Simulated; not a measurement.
A 6-atom cell of BAsO₄ started from a crystallographic database, relaxed with r2SCAN in a PAW code. Space group I-4 (No. 82), tetragonal; conventional cell a = 4.485 Å, c = 6.813 Å, 11.42 Å³ an atom. Around B lie 4 O at 1.47 Å; around As lie 4 O at 1.69 Å; around O lie 1 B at 1.47 Å and 1 As at 1.69 Å.

The axes x, y and z are those of this cell:
```xyz
6
Lattice="-2.2426 2.2426 3.4066 2.2426 -2.2426 3.4066 2.2426 2.2426 -3.4066" Properties=species:S:1:pos:R:3 pbc="T T T"
B     0.0000    2.2426    1.7033
As    0.0000    0.0000    0.0000
O     0.7085    1.2354    0.9030
O    -1.0071    1.5341    2.5037
O     1.5341    1.0071    4.3096
O     3.2497    0.7085   -0.9030
```

Unstrained: PBE gives an indirect gap of 4.860 eV, from N to Γ; the least direct gap is 5.340 eV at Γ. r2SCAN gives an indirect gap of 5.522 eV, from N to Γ; the least direct gap is 6.004 eV at Γ. The HSE06 gap is indirect, 6.861 eV (N to Γ), below the direct gap of 7.298 eV at Γ. Meshes: PBE 8×8×8, r2SCAN 8×8×8, HSE06 4×4×4. Strains are changes of length per length. After each strain the atoms were relaxed again with r2SCAN in this cell and within any symmetry left, so distortions that break it or need a larger cell weren't tested; points keep the names that they have in the unstrained zone. (Simulation; spin polarisation is off.)

Question: Apply uniaxial +1.25 % along z, other directions held. How far does the gap move, against the unstrained cell?

Answer: PBE: the gap goes from 4.860 to 4.830 eV (-0.030 eV); the edges move from N → Γ to M → Γ. r2SCAN: the gap goes from 5.522 to 5.497 eV (-0.025 eV). HSE06: the gap goes from 6.861 to 6.837 eV (-0.025 eV). The r2SCAN energy rises by 0.7 meV an atom.

Question: Estimate what uniaxial -3.59 % along x, other directions held does to the gap.

Answer: PBE: the gap goes from 4.860 to 4.862 eV (+0.002 eV); the edges go from N → Γ to (0.406, -0.406, -0.427) → Γ. r2SCAN: the gap goes from 5.522 to 5.529 eV (+0.006 eV). HSE06: the gap goes from 6.861 to 6.872 eV (+0.011 eV). The r2SCAN energy rises by 6.0 meV an atom.

Question: Apply uniaxial -2.86 % along y, other directions held. How far does the gap move, against the unstrained cell?

Answer: PBE: the gap goes from 4.860 to 4.870 eV (+0.010 eV). r2SCAN: the gap goes from 5.522 to 5.534 eV (+0.012 eV). HSE06: the gap goes from 6.861 to 6.877 eV (+0.016 eV). The r2SCAN energy rises by 3.8 meV an atom.

Spin-orbit coupling is left out.

Where an edge lies off the special points, it is a point of the mesh or the k point where a search put PBE's edge or least direct gap, reused for the other functionals, whose own edges may lie a little apart.

Coordinates of k points refer to the reciprocal vectors of the primitive cell of the runs.

The meshes of the hybrids are coarse, so their gaps aren't converged to the digits shown.

Wall times with 6 atoms in the input: PBE single point (4 runs), 5.4 to 9.7 s each; r2SCAN single point (4 runs), 11 to 22 s each; HSE06 single point (4 runs), 40 to 53 s each. They ran on 4 threads of Arm Neoverse V1. Launch command: `dft run input.yaml --threads 4 --pin off --max-ram 4608MiB --backend cpu --events-out ev --progress --plain --runs-dir out`. This isn't a like-for-like benchmark. The hosts were shared, and the program was a development build.
